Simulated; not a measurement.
Runs of the program on TiSe. Symmetry: P6_3/mmc, No. 194, hexagonal system. The conventional cell has a = 3.559 Å, b = 3.559 Å, c = 6.220 Å, α = 90.00°, β = 90.00°, γ = 120.00°. Around Se (site symmetry -6m2) lie 6 Ti at 2.58 Å. Around Ti (site symmetry -3m) lie 6 Se at 2.58 Å.

```csv
task,level,cutoff (eV),points for each segment of the path,gap on the mesh (eV),pressure (GPa)
single point,r2SCAN0,500,-,none,0.0
band structure,HSE06,420,4,none,(a)
band structure,HSE03,420,4,none,1.0
single point,r2SCANh,500,-,none,2.2
single point,HF,420,-,none,8.3
single point,PBE0,420,-,none,(b)
single point,B3LYP,420,-,none,6.7
single point,r2SCAN50,500,-,none,-3.3
single point,PBEsol0,420,-,none,-3.5
band structure,HSEsol,420,4,none,-3.0
```

Alike in all rows: potentials or basis built-in PAW; no spin polarisation; cell as given; k mesh 5 × 5 × 3; smearing fermi-dirac 0.05 eV; the mesh is coarse, so values aren't converged.

Fill in the values left out.

(a) 0.5; (b) 0.1.

Caveats: all runs use coarse meshes; the PAW data sets come from PBE, with cores solved anew for the run's functional, which leaves a small shift of forces and pressure; the thresholds are loose for stress.

A k mesh can miss the band edges, and the runs leave out spin-orbit coupling on Se.

A gap of «none» marks a metal or a gap under the smearing width.

Timing: 10 timed runs behind this (inputs of 4 atoms) needed 19 to 68 s of wall time each (median 35 s), on 2 threads of AMD EPYC 7R13 (Zen 3) or Intel Xeon at 2.7 GHz, plus one NVIDIA H100 GPU for 9 of the runs. The hosts were shared, and the program was a development build.
